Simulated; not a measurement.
Input for the program (plane-wave DFT, PAW):

```yaml
crystal:
  lattice:
    - [3.9576212566, 0.0, 0.0]
    - [0.0, 3.9576212566, 0.0]
    - [0.0, 0.0, 24.6974828292]
  atoms:
    - { symbol: Sb, position: [0.0, 0.5, 0.3036746721] }
    - { symbol: Cu, position: [0.5, 0.0, 0.3130728997] }
    - { symbol: Cu, position: [0.0, 0.0, 0.3776724045] }
    - { symbol: Cu, position: [0.5, 0.5, 0.3776724045] }
    - { symbol: Cu, position: [0.0, 0.5, 0.4422719093] }
    - { symbol: Sb, position: [0.5, 0.0, 0.4516701369] }
    - { symbol: Sb, position: [0.0, 0.5, 0.5483298631] }
    - { symbol: Cu, position: [0.5, 0.0, 0.5577280907] }
    - { symbol: Cu, position: [0.0, 0.0, 0.6223275955] }
    - { symbol: Cu, position: [0.5, 0.5, 0.6223275955] }
    - { symbol: Cu, position: [0.0, 0.5, 0.6869271003] }
    - { symbol: Sb, position: [0.5, 0.0, 0.6963253279] }
basis:
  ecutwfc: 420
kpoints:
  mp_grid: { grid: [9, 9, 1] }
hamiltonian:
  xc: pbesol
scf:
  occupations: { method: gaussian, width: 0.1 }
output:
  forces: true
  eigenvalues: true
relax:
  adjacent_minimum: "off"
  f_tol: 0.02
  max_steps: 60
efield:
  axis: 3
  dipole_correction: true
```

It can be run as
```bash
dft run input.yaml --threads 1 --pin off --backend cpu --events-out ev --progress --plain --runs-dir out  # memory cap (--max-ram) not shown
```

These are results of DFT PBEsol, scalar-relativistic, plane waves, PAW, not measurements.

Abridged output:

```
Pseudopotentials: kind: paw
Pseudopotential: Sb, paw, valence charge 15, recommended cutoff 420 eV (normal)
Pseudopotential: Cu, paw, valence charge 19, recommended cutoff 420 eV (normal)
Functional definition: PBEsol
Crystal: 12 atoms, lattice volume = 386.831 Å³
Basis set: ecut = 420 eV, 7627 PW (Γ), exchange–correlation on 54×54×360 points (8 copies of the dense FFT grid, shifted against one another)
Bands: 128, of which v1, the nominal top of the filled ones, is band 106 counted from 1 (105 counted from 0)
Symmetry: 8 space group operations
k-points: 15 of 81
Initial density: superposition of atomic densities (neutral atoms: chi_scale 0, normalization atom), corrected by the library's trained network
Initial wavefunctions: pseudopotential atomic-orbital guess
Functional: x = pbesol(κ = 0.804, μ = 0.12345679), c = pbesol(β = 0.046)
SCF iter   1: F=—  HF=-78341.201298 eV  |F-HF|=—  |Δ(HF+E_count)|=         —  Δρ=8.07e-3  dr2=1.59e-1  ethr=1.77e-3  p=0.000 e·Å  D=9.59e-14 V/Å  ΔV_dip= 0.00 eV  dr2_dipole=3.62e-9  V_vac-E_F(+/−)=4.64/4.64 eV  ⟨swp⟩=8.2  Hψ=8750  notcnv=0  defer=103
efield: sawtooth ramp at fractional position 0.9500 (placed from the atoms, in the widest stretch of the axis that holds none; the zero of the levels goes with the place), width 0.1000; the density the first Hamiltonian is built on has a dipole p = 0.000 e·Å; the dipole correction subtracts the counter field D = 9.59e-14 V/Å, which shifts the + side's vacuum level by  0.00 eV against the − side's; the planar-averaged density in the ramp window peaks in size at 4.4e-5 e/Å³
SCF iter   2: F=—  HF=-78341.330727 eV  |F-HF|=—  |Δ(HF+E_count)|=   1.29e-1  Δρ=1.66e-2  dr2=5.81e-1  ethr=7.52e-5  p= 0.000 e·Å  D=-7.63e-7 V/Å  ΔV_dip=0.00 eV  dr2_dipole=4.12e-8  V_vac-E_F(+/−)=4.61/4.61 eV  ⟨swp⟩=2.9  Hψ=4239  notcnv=0  defer=231
SCF iter   3: F=—  HF=-78341.177222 eV  |F-HF|=—  |Δ(HF+E_count)|=   1.54e-1  Δρ=3.61e-3  dr2=2.93e-2  ethr=7.52e-5  p= 0.000 e·Å  D=-9.56e-7 V/Å  ΔV_dip=0.00 eV  dr2_dipole=1.13e-8  V_vac-E_F(+/−)=4.58/4.58 eV  ⟨swp⟩=2.4  Hψ=3386  notcnv=0  defer=231
SCF iter   4: F=—  HF=-78341.171180 eV  |F-HF|=—  |Δ(HF+E_count)|=   6.04e-3  Δρ=1.14e-3  dr2=3.01e-3  ethr=1.38e-5  p= 0.000 e·Å  D=-1.02e-6 V/Å  ΔV_dip=0.00 eV  dr2_dipole=1.27e-10  V_vac-E_F(+/−)=4.57/4.57 eV  ⟨swp⟩=2.0  Hψ=2978  notcnv=0  defer=221
SCF iter   5: F=—  HF=-78341.170686 eV  |F-HF|=—  |Δ(HF+E_count)|=   4.93e-4  Δρ=2.62e-4  dr2=1.94e-4  ethr=1.42e-6  p= 0.000 e·Å  D=-9.82e-7 V/Å  ΔV_dip=0.00 eV  dr2_dipole=1.31e-10  V_vac-E_F(+/−)=4.57/4.57 eV  ⟨swp⟩=2.5  Hψ=3193  notcnv=0  defer=221
SCF iter   6: F=—  HF=-78341.170686 eV  |F-HF|=—  |Δ(HF+E_count)|=   5.19e-7  Δρ=7.99e-5  dr2=2.32e-5  ethr=9.14e-8  p= 0.000 e·Å  D=-5.30e-7 V/Å  ΔV_dip=0.00 eV  dr2_dipole=2.96e-11  V_vac-E_F(+/−)=4.56/4.56 eV  ⟨swp⟩=3.1  Hψ=3020  notcnv=0  defer=221
SCF iter   7: F=-78341.170684 eV  HF=-78341.170690 eV  |F-HF|=5.22e-6  |Δ(HF+E_count)|=   4.01e-6  Δρ=4.74e-5  dr2=7.63e-6  ethr=4.72e-9  p= 0.000 e·Å  D=-3.23e-7 V/Å  ΔV_dip=0.00 eV  dr2_dipole=1.01e-11  V_vac-E_F(+/−)=4.56/4.56 eV  ⟨swp⟩=15.9  Hψ=10891  notcnv=0
SCF 1 converged in 7 iterations: F = -78341.170684 eV  dr2 = 7.63e-6
relax step   1: F+E_penalty+E_count = -78341.17068448 eV  Δ(F+E_penalty+E_count) = +0.000e0 eV  max|allowed force component| = 4.879e-1 eV/Å  Δτ_max = 0.0000 Å  (7 SCF iters, dr2 threshold 1.00e-5 eV, accepted)
Initial density: handed on by an earlier stage of this run
Initial wavefunctions: those handed on with the density
SCF iter   1: F=—  HF=-78341.242894 eV  |F-HF|=—  |Δ(HF+E_count)|=         —  Δρ=2.92e-3  dr2=2.26e-2  ethr=1.06e-5  p= 0.000 e·Å  D=-3.23e-7 V/Å  ΔV_dip=0.00 eV  dr2_dipole=1.50e-11  V_vac-E_F(+/−)=4.59/4.59 eV  ⟨swp⟩=2.0  Hψ=6841  notcnv=0  defer=223
efield: sawtooth ramp at fractional position 0.9500 (handed on by an earlier solve), width 0.1000; the density the first Hamiltonian is built on has a dipole p =  0.000 e·Å; the dipole correction subtracts the counter field D = -3.23e-7 V/Å, which shifts the + side's vacuum level by +0.00 eV against the − side's; the planar-averaged density in the ramp window peaks in size at 7.5e-6 e/Å³
SCF iter   2: F=—  HF=-78341.239617 eV  |F-HF|=—  |Δ(HF+E_count)|=   3.28e-3  Δρ=1.84e-3  dr2=1.00e-2  ethr=1.06e-5  p= 0.000 e·Å  D=-1.55e-7 V/Å  ΔV_dip=0.00 eV  dr2_dipole=2.03e-10  V_vac-E_F(+/−)=4.61/4.61 eV  ⟨swp⟩=2.0  Hψ=2939  notcnv=0  defer=223
SCF iter   3: F=—  HF=-78341.238430 eV  |F-HF|=—  |Δ(HF+E_count)|=   1.19e-3  Δρ=1.50e-3  dr2=5.56e-3  ethr=4.73e-6  p= 0.000 e·Å  D=-2.48e-7 V/Å  ΔV_dip=0.00 eV  dr2_dipole=1.62e-10  V_vac-E_F(+/−)=4.60/4.60 eV  ⟨swp⟩=2.0  Hψ=3197  notcnv=0  defer=223
SCF iter   4: F=—  HF=-78341.237473 eV  |F-HF|=—  |Δ(HF+E_count)|=   9.56e-4  Δρ=5.16e-4  dr2=8.21e-4  ethr=2.62e-6  p= 0.000 e·Å  D=-1.51e-7 V/Å  ΔV_dip=0.00 eV  dr2_dipole=6.73e-13  V_vac-E_F(+/−)=4.60/4.60 eV  ⟨swp⟩=2.0  Hψ=2370  notcnv=0  defer=223
SCF iter   5: F=—  HF=-78341.237333 eV  |F-HF|=—  |Δ(HF+E_count)|=   1.41e-4  Δρ=1.84e-4  dr2=1.24e-4  ethr=3.87e-7  p= 0.000 e·Å  D=-1.29e-7 V/Å  ΔV_dip=0.00 eV  dr2_dipole=4.15e-12  V_vac-E_F(+/−)=4.60/4.60 eV  ⟨swp⟩=2.0  Hψ=2424  notcnv=0  defer=223
SCF iter   6: F=—  HF=-78341.237314 eV  |F-HF|=—  |Δ(HF+E_count)|=   1.87e-5  Δρ=5.42e-5  dr2=2.73e-5  ethr=5.84e-8  p= 0.000 e·Å  D=-1.00e-7 V/Å  ΔV_dip=0.00 eV  dr2_dipole=4.52e-13  V_vac-E_F(+/−)=4.60/4.60 eV  ⟨swp⟩=2.1  Hψ=2503  notcnv=0  defer=223
SCF iter   7: F=-78341.237311 eV  HF=-78341.237315 eV  |F-HF|=4.27e-6  |Δ(HF+E_count)|=   8.09e-7  Δρ=2.65e-5  dr2=5.17e-6  ethr=7.02e-9  p= 0.000 e·Å  D=-6.54e-8 V/Å  ΔV_dip=0.00 eV  dr2_dipole=2.70e-13  V_vac-E_F(+/−)=4.60/4.60 eV  ⟨swp⟩=13.5  Hψ=8482  notcnv=0
SCF 2 converged in 7 iterations: F = -78341.237311 eV  dr2 = 5.17e-6
relax step   2: F+E_penalty+E_count = -78341.23731078 eV  Δ(F+E_penalty+E_count) = -6.663e-2 eV  max|allowed force component| = 2.114e-1 eV/Å  Δτ_max = 0.0983 Å  (7 SCF iters, dr2 threshold 1.49e-5 eV, accepted)
SCF iter   1: F=—  HF=-78341.256255 eV  |F-HF|=—  |Δ(HF+E_count)|=         —  Δρ=2.64e-3  dr2=1.40e-2  ethr=2.11e-5  p= 0.000 e·Å  D=-6.55e-8 V/Å  ΔV_dip=0.00 eV  dr2_dipole=8.13e-12  V_vac-E_F(+/−)=4.61/4.61 eV  ⟨swp⟩=3.5  Hψ=4759  notcnv=0  defer=223
efield: sawtooth ramp at fractional position 0.9500 (handed on by an earlier solve), width 0.1000; the density the first Hamiltonian is built on has a dipole p =  0.000 e·Å; the dipole correction subtracts the counter field D = -6.55e-8 V/Å, which shifts the + side's vacuum level by +0.00 eV against the − side's; the planar-averaged density in the ramp window peaks in size at 1.4e-5 e/Å³
SCF iter   2: F=—  HF=-78341.252776 eV  |F-HF|=—  |Δ(HF+E_count)|=   3.48e-3  Δρ=1.62e-3  dr2=7.48e-3  ethr=6.61e-6  p= 0.000 e·Å  D=-1.62e-8 V/Å  ΔV_dip=0.00 eV  dr2_dipole=1.98e-11  V_vac-E_F(+/−)=4.62/4.62 eV  ⟨swp⟩=2.0  Hψ=3717  notcnv=0  defer=223
SCF iter   3: F=—  HF=-78341.251847 eV  |F-HF|=—  |Δ(HF+E_count)|=   9.28e-4  Δρ=1.21e-3  dr2=3.58e-3  ethr=3.53e-6  p= 0.000 e·Å  D=-5.29e-8 V/Å  ΔV_dip=0.00 eV  dr2_dipole=5.62e-12  V_vac-E_F(+/−)=4.61/4.61 eV  ⟨swp⟩=2.0  Hψ=3197  notcnv=0  defer=223
SCF iter   4: F=—  HF=-78341.251185 eV  |F-HF|=—  |Δ(HF+E_count)|=   6.63e-4  Δρ=3.92e-4  dr2=4.72e-4  ethr=1.69e-6  p= 0.000 e·Å  D=-5.30e-8 V/Å  ΔV_dip=0.00 eV  dr2_dipole=5.53e-12  V_vac-E_F(+/−)=4.61/4.61 eV  ⟨swp⟩=2.0  Hψ=2398  notcnv=0  defer=223
SCF iter   5: F=—  HF=-78341.251384 eV  |F-HF|=—  |Δ(HF+E_count)|=   2.00e-4  Δρ=2.26e-4  dr2=1.45e-4  ethr=2.23e-7  p= 0.000 e·Å  D=-6.13e-8 V/Å  ΔV_dip=0.00 eV  dr2_dipole=2.95e-13  V_vac-E_F(+/−)=4.62/4.62 eV  ⟨swp⟩=2.0  Hψ=2463  notcnv=0  defer=223
SCF iter   6: F=—  HF=-78341.251366 eV  |F-HF|=—  |Δ(HF+E_count)|=   1.79e-5  Δρ=6.48e-5  dr2=2.11e-5  ethr=6.85e-8  p= 0.000 e·Å  D=-5.38e-8 V/Å  ΔV_dip=0.00 eV  dr2_dipole=2.23e-16  V_vac-E_F(+/−)=4.62/4.62 eV  ⟨swp⟩=2.0  Hψ=2463  notcnv=0  defer=223
SCF iter   7: F=-78341.251371 eV  HF=-78341.251370 eV  |F-HF|=6.86e-7  |Δ(HF+E_count)|=   3.85e-6  Δρ=1.48e-5  dr2=9.75e-7  ethr=1.32e-9  p= 0.000 e·Å  D=-3.16e-8 V/Å  ΔV_dip=0.00 eV  dr2_dipole=1.79e-15  V_vac-E_F(+/−)=4.62/4.62 eV  ⟨swp⟩=11.5  Hψ=9721  notcnv=0
SCF 3 converged in 7 iterations: F = -78341.251371 eV  dr2 = 9.75e-7
relax step   3: F+E_penalty+E_count = -78341.25137100 eV  Δ(F+E_penalty+E_count) = -1.406e-2 eV  max|allowed force component| = 4.323e-2 eV/Å  Δτ_max = 0.0427 Å  (7 SCF iters, dr2 threshold 2.79e-6 eV, accepted)
SCF iter   1: F=—  HF=-78341.252165 eV  |F-HF|=—  |Δ(HF+E_count)|=         —  Δρ=6.19e-4  dr2=6.99e-4  ethr=4.50e-6  p= 0.000 e·Å  D=-3.15e-8 V/Å  ΔV_dip=0.00 eV  dr2_dipole=7.06e-13  V_vac-E_F(+/−)=4.62/4.62 eV  ⟨swp⟩=2.8  Hψ=3284  notcnv=0  defer=223
efield: sawtooth ramp at fractional position 0.9500 (handed on by an earlier solve), width 0.1000; the density the first Hamiltonian is built on has a dipole p =  0.000 e·Å; the dipole correction subtracts the counter field D = -3.15e-8 V/Å, which shifts the + side's vacuum level by +0.00 eV against the − side's; the planar-averaged density in the ramp window peaks in size at 1.5e-5 e/Å³
SCF iter   2: F=—  HF=-78341.251919 eV  |F-HF|=—  |Δ(HF+E_count)|=   2.46e-4  Δρ=3.33e-4  dr2=3.39e-4  ethr=3.30e-7  p= 0.000 e·Å  D=-3.75e-8 V/Å  ΔV_dip=0.00 eV  dr2_dipole=5.28e-13  V_vac-E_F(+/−)=4.62/4.62 eV  ⟨swp⟩=2.1  Hψ=3725  notcnv=0  defer=223
SCF iter   3: F=—  HF=-78341.251891 eV  |F-HF|=—  |Δ(HF+E_count)|=   2.76e-5  Δρ=2.74e-4  dr2=1.74e-4  ethr=1.60e-7  p= 0.000 e·Å  D=-4.98e-8 V/Å  ΔV_dip=0.00 eV  dr2_dipole=4.41e-14  V_vac-E_F(+/−)=4.61/4.61 eV  ⟨swp⟩=2.0  Hψ=3197  notcnv=0  defer=223
SCF iter   4: F=—  HF=-78341.251844 eV  |F-HF|=—  |Δ(HF+E_count)|=   4.69e-5  Δρ=5.48e-5  dr2=1.03e-5  ethr=8.19e-8  p= 0.000 e·Å  D=-4.52e-8 V/Å  ΔV_dip=0.00 eV  dr2_dipole=1.11e-15  V_vac-E_F(+/−)=4.61/4.61 eV  ⟨swp⟩=2.0  Hψ=2416  notcnv=0  defer=223
SCF iter   5: F=—  HF=-78341.252081 eV  |F-HF|=—  |Δ(HF+E_count)|=   2.37e-4  Δρ=3.87e-5  dr2=4.51e-6  ethr=4.88e-9  p= 0.000 e·Å  D=-2.99e-8 V/Å  ΔV_dip=0.00 eV  dr2_dipole=1.36e-13  V_vac-E_F(+/−)=4.61/4.61 eV  ⟨swp⟩=3.1  Hψ=3353  notcnv=0  defer=223
SCF iter   6: F=—  HF=-78341.252081 eV  |F-HF|=—  |Δ(HF+E_count)|=   3.58e-8  Δρ=1.21e-5  dr2=8.57e-7  ethr=2.13e-9  p= 0.000 e·Å  D=-2.08e-8 V/Å  ΔV_dip=0.00 eV  dr2_dipole=4.17e-14  V_vac-E_F(+/−)=4.61/4.61 eV  ⟨swp⟩=2.0  Hψ=2393  notcnv=0  defer=223
SCF iter   7: F=-78341.252081 eV  HF=-78341.252081 eV  |F-HF|=1.79e-9  |Δ(HF+E_count)|=   3.77e-7  Δρ=4.90e-6  dr2=7.86e-8  ethr=4.72e-11  p= 0.000 e·Å  D=-9.61e-9 V/Å  ΔV_dip=0.00 eV  dr2_dipole=5.25e-16  V_vac-E_F(+/−)=4.61/4.61 eV  ⟨swp⟩=10.9  Hψ=9741  notcnv=0
SCF 4 converged in 7 iterations: F = -78341.252081 eV  dr2 = 7.86e-8
relax step   4: F+E_penalty+E_count = -78341.25208133 eV  Δ(F+E_penalty+E_count) = -7.103e-4 eV  max|allowed force component| = 4.206e-3 eV/Å  Δτ_max = 0.0106 Å  (7 SCF iters, accepted)
SCF converged after 7 iterations
Free energy (F): -78341.252081 eV
Harris-Foulkes:  -78341.252081 eV  (|F-HF|=1.79e-9)
Internal energy: -78341.218312 eV  (E = F + TS)
E sigma→0 (E₀):  -78341.235197 eV
Entropy (-TS):   -0.033769 eV (-2.814 meV/atom)
Fermi energy:    5.067122 eV
Dipole field:    D = 0.000000 V/Å  (p = 0.000000 e·Å, saw-weighted, corrected)
Work function:   Φ+ = 4.6141 eV   Φ− = 4.6141 eV
Levels:          The Fermi level and band energies are counted from a zero that moves with the ramp; work functions are not
--- Per-component energies (eV) ---
  E_band       = -5641.393639
  E_kinetic    = 3235.441472
  E_local      = -345471.617135  (includes V_loc(G=0)·N_el)
  E_nonlocal   = 4618.280545
  E_hartree    = 169452.411091
  E_xc         = -1260.389735
  E_vxc        = -1307.379399  (∫ρ·V_xc dr)
  E_paw        = -31036.017777  (= ΣΔE_a)
  E_vpaw       = -5620.809339  (= ΣTr[D̂ρ^β])
  E_aug_tail   = 0.002038  (compensation charges beyond the density's cutoff)
  E_efield     = 0.000000  (sawtooth field / dipole correction)
  E_vefield    =  0.000000  (∫n·V_field dr)
  E_ewald      = 122117.694143
  E_core_change = 2.977046  (= ΣΔE_core)
  E_smearing   = -0.033769  (= −TS)
--- Forces (eV/Å), atoms counted from 1 ---
  atom   1  Sb     0.00000000     0.00000000     0.00118782
  atom   2  Cu     0.00000000     0.00000000     0.00063605
  atom   3  Cu     0.00000000     0.00000000    -0.00356865
  atom   4  Cu     0.00000000     0.00000000    -0.00356865
  atom   5  Cu     0.00000000     0.00000000    -0.00326068
  atom   6  Sb     0.00000000     0.00000000     0.00420536
  atom   7  Sb     0.00000000     0.00000000    -0.00420616
  atom   8  Cu     0.00000000     0.00000000     0.00326081
  atom   9  Cu     0.00000000     0.00000000     0.00356869
  atom  10  Cu     0.00000000     0.00000000     0.00356869
  atom  11  Cu     0.00000000     0.00000000    -0.00063614
  atom  12  Sb     0.00000000     0.00000000    -0.00118698
--- Band table (eV; the first three rows and the last of 15) ---
  k-point 0: bands = ["-107.6310", "-107.6310", "-107.6285", "-107.6284", "-107.3658", "-107.3658", "-107.1372", "-107.1372", "-65.2126", "-65.2126", "-65.2082", "-65.2082", "-65.1656", "-65.1656", "-65.1656", "-65.1656", "-65.0988", "-65.0988", "-65.0988", "-65.0988", "-64.9113", "-64.9113", "-64.9113", "-64.9113", "-64.8759", "-64.8758", "-64.7018", "-64.7018", "-64.7018", "-64.7018", "-64.6273", "-64.6273", "-23.9646", "-23.9590", "-23.9562", "-23.9474", "-23.9448", "-23.9448", "-23.9445", "-23.9330", "-23.9267", "-23.9267", "-23.6947", "-23.6947", "-23.6897", "-23.6897", "-23.6617", "-23.6617", "-23.6617", "-23.6617", "-23.6540", "-23.6540", "-7.0899", "-6.3069", "-5.6419", "-5.0422", "- ...
  k-point 1: bands = ["-107.6309", "-107.6309", "-107.6285", "-107.6285", "-107.3659", "-107.3658", "-107.1372", "-107.1372", "-65.2125", "-65.2125", "-65.2084", "-65.2084", "-65.1654", "-65.1654", "-65.1654", "-65.1654", "-65.0990", "-65.0990", "-65.0989", "-65.0989", "-64.9114", "-64.9114", "-64.9113", "-64.9113", "-64.8757", "-64.8757", "-64.7019", "-64.7019", "-64.7018", "-64.7018", "-64.6272", "-64.6272", "-23.9632", "-23.9592", "-23.9554", "-23.9498", "-23.9447", "-23.9435", "-23.9424", "-23.9329", "-23.9276", "-23.9269", "-23.6936", "-23.6936", "-23.6900", "-23.6900", "-23.6622", "-23.6622", "-23.6617", "-23.6617", "-23.6535", "-23.6535", "-6.9817", "-6.2028", "-5.5512", "-4.9772", "- ...
  k-point 2: bands = ["-107.6306", "-107.6306", "-107.6287", "-107.6287", "-107.3659", "-107.3658", "-107.1372", "-107.1372", "-65.2123", "-65.2123", "-65.2090", "-65.2090", "-65.1650", "-65.1650", "-65.1649", "-65.1649", "-65.0993", "-65.0993", "-65.0992", "-65.0992", "-64.9117", "-64.9117", "-64.9113", "-64.9113", "-64.8754", "-64.8754", "-64.7020", "-64.7020", "-64.7018", "-64.7018", "-64.6271", "-64.6270", "-23.9598", "-23.9597", "-23.9534", "-23.9531", "-23.9443", "-23.9408", "-23.9391", "-23.9329", "-23.9295", "-23.9276", "-23.6907", "-23.6907", "-23.6907", "-23.6907", "-23.6632", "-23.6632", "-23.6616", "-23.6616", "-23.6521", "-23.6521", "-6.6643", "-5.9036", "-5.2961", "-4.8164", "- ...
  k-point 14: bands = ["-107.6297", "-107.6297", "-107.6296", "-107.6296", "-107.3659", "-107.3659", "-107.1372", "-107.1372", "-65.2116", "-65.2116", "-65.2115", "-65.2115", "-65.1748", "-65.1748", "-65.1532", "-65.1532", "-65.1108", "-65.1108", "-65.0884", "-65.0884", "-64.9123", "-64.9123", "-64.9123", "-64.9122", "-64.8741", "-64.8741", "-64.7023", "-64.7023", "-64.7023", "-64.7023", "-64.6262", "-64.6262", "-23.9623", "-23.9618", "-23.9508", "-23.9498", "-23.9405", "-23.9403", "-23.9303", "-23.9300", "-23.9277", "-23.9272", "-23.6969", "-23.6969", "-23.6751", "-23.6751", "-23.6649", "-23.6649", "-23.6648", "-23.6648", "-23.6466", "-23.6466", "-4.6276", "-4.5251", "-4.0271", "-4.0207", " ...
--- Relaxed structure (4 steps of the walk, 4 accepted, 0 SCFs on fresh bases) ---
  F+E_penalty+E_count = -78341.25208133 eV   max|allowed force component| = 4.206e-3 eV/Å
  atoms:
    - { symbol: Sb, position: [0.0, 0.49999999, 0.29945212] }
    - { symbol: Cu, position: [0.49999999, 0.0, 0.31621965] }
    - { symbol: Cu, position: [0.0, 0.0, 0.37720447] }
    - { symbol: Cu, position: [0.49999999, 0.49999999, 0.37720447] }
    - { symbol: Cu, position: [0.0, 0.49999999, 0.44099672] }
    - { symbol: Sb, position: [0.49999999, 0.0, 0.45177399] }
    - { symbol: Sb, position: [0.0, 0.49999999, 0.54822600] }
    - { symbol: Cu, position: [0.49999999, 0.0, 0.55900327] }
    - { symbol: Cu, position: [0.0, 0.0, 0.62279552] }
    - { symbol: Cu, position: [0.49999999, 0.49999999, 0.62279552] }
    - { symbol: Cu, position: [0.0, 0.49999999, 0.68378034] }
    - { symbol: Sb, position: [0.49999999, 0.0, 0.70054787] }
```

The relaxation met its thresholds.

Wall time of the runs: PBEsol cell relaxation (6 atoms), 1.7 min on one thread of Intel Xeon 6975P-C (Granite Rapids); PBEsol relaxation (12 atoms), 6.6 min on one thread (processor not recorded). The times give a sense of scale, and aren't a controlled comparison. Some hosts were shared, so the times are rough. The program was a development build.
